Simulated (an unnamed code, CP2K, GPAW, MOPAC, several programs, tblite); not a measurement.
## What each method gives for CuBiSeO (P4/nmm)

CuBiSeO (P4/nmm) from a database structure, relaxed with r2SCAN+rVV10 in the unnamed code, was computed with several methods. Space group P4/nmm (No. 129), tetragonal; a = 3.903 Å, c = 8.946 Å in the conventional setting, 17.04 Å³ an atom. Cu has 4 Se at 2.49 Å; Bi has 4 O at 2.32 Å and 4 Se at 3.22 Å; Se has 4 Cu at 2.49 Å and 4 Bi at 3.22 Å; O has 4 Bi at 2.32 Å. Calculated for a static, non-magnetic cell.

```
Cu Bi Se O
1.0
     3.90323    0.00000    0.00000
     0.00000    3.90323    0.00000
     0.00000    0.00000    8.94636
Cu Bi Se O
2 2 2 2
Direct
  0.00000 0.00000 0.50000
  0.50000 0.50000 0.50000
  0.00000 0.50000 0.85984
  0.50000 0.00000 0.14016
  0.50000 0.00000 0.67358
  0.00000 0.50000 0.32642
  0.50000 0.50000 0.00000
  0.00000 0.00000 0.00000
```

Gaps and times are for a single point on this cell; volume and bulk modulus come from each method's own relaxation or energy curve at fixed shape, which is too stiff where a cell has free coordinates or axes. Times are rough, from shared hosts (AMD EPYC 7R13 Processor), and each method has its own mesh and cell size. A dagger marks a closed or tiny gap in a crystal that DFT finds insulating: a failure of the method or a wrong SCF state. A double dagger marks a value from a curve with shape and coordinates held. PM6 (MOPAC) and PM7 (MOPAC): levels, charges or heat of formation failed a check of plausibility, so no values are given. PM6 (MOPAC), PM7 (MOPAC), GFN1-xTB (tblite), GFN2-xTB (tblite) treat a cluster of cells at its zone centre, which samples few k points: where these miss a band edge, the gap comes out too large for that reason alone. Gaps from k meshes are read at a limited set of points (mesh, symmetry points, PBE's band edges), so each method's own least gap may be somewhat smaller. xTB and the PM methods were fitted mostly to molecules, and can miss a solid's gap by electronvolts. Minimal bases can be far off for gaps. Curves at held shape can't give the bulk modulus of a layered or molecular crystal, so none is listed. GLLB-SC's gap includes the derivative discontinuity. d marks a direct gap, i an indirect one (no mark: not told apart), a dash a value that wasn't computed or didn't pass its checks.

```json
{"method": "light PBE (260 eV and a coarse mesh)", "kind": "light plane-wave", "gap (eV)": "0.34 i", "own volume (Å³/atom)": "–", "bulk modulus (GPa)": "–", "atoms computed": "8", "processor time": "2.6 s"}
{"method": "GFN1-xTB (tblite)", "kind": "tight binding", "gap (eV)": "1.10", "own volume (Å³/atom)": "16.45‡", "bulk modulus (GPa)": "–", "atoms computed": "72", "processor time": "–"}
{"method": "GFN2-xTB (tblite)", "kind": "tight binding", "gap (eV)": "1.68", "own volume (Å³/atom)": "16.13‡", "bulk modulus (GPa)": "–", "atoms computed": "72", "processor time": "–"}
{"method": "PBE", "kind": "semilocal", "gap (eV)": "0.31 i", "own volume (Å³/atom)": "–", "bulk modulus (GPa)": "–", "atoms computed": "8", "processor time": "15 s"}
{"method": "PBE/SZV (CP2K)", "kind": "small basis", "gap (eV)": "overlap 0.16†", "own volume (Å³/atom)": "–", "bulk modulus (GPa)": "–", "atoms computed": "8", "processor time": "–"}
{"method": "PM6 (MOPAC)", "kind": "semi-empirical", "gap (eV)": "–", "own volume (Å³/atom)": "–", "bulk modulus (GPa)": "–", "atoms computed": "72", "processor time": "–"}
{"method": "r2SCAN", "kind": "semilocal", "gap (eV)": "0.61 i", "own volume (Å³/atom)": "–", "bulk modulus (GPa)": "–", "atoms computed": "8", "processor time": "33 s"}
{"method": "GLLB-SC (GPAW)", "kind": "model potential", "gap (eV)": "1.50", "own volume (Å³/atom)": "–", "bulk modulus (GPa)": "–", "atoms computed": "8", "processor time": "–"}
{"method": "PM7 (MOPAC)", "kind": "semi-empirical", "gap (eV)": "–", "own volume (Å³/atom)": "–", "bulk modulus (GPa)": "–", "atoms computed": "72", "processor time": "–"}
{"method": "PBE/DZVP (CP2K)", "kind": "small basis", "gap (eV)": "0.21 i", "own volume (Å³/atom)": "18.21‡", "bulk modulus (GPa)": "–", "atoms computed": "8", "processor time": "–"}
```

Against r2SCAN (0.61 eV) and with closed or daggered gaps left aside, the nearest gap at the points sampled is that of light PBE (260 eV and a coarse mesh) (-0.27 eV) and the farthest that of GFN2-xTB (tblite) (+1.07 eV). r2SCAN is only a yardstick of convenience: semilocal gaps usually lie below measured ones, which GLLB-SC and hybrids aim to mend.

Spin-orbit coupling is left out; in compounds of Pb, Bi, Tl or Hg it can lower a gap by up to about 1 eV, split its edges or invert the bands.
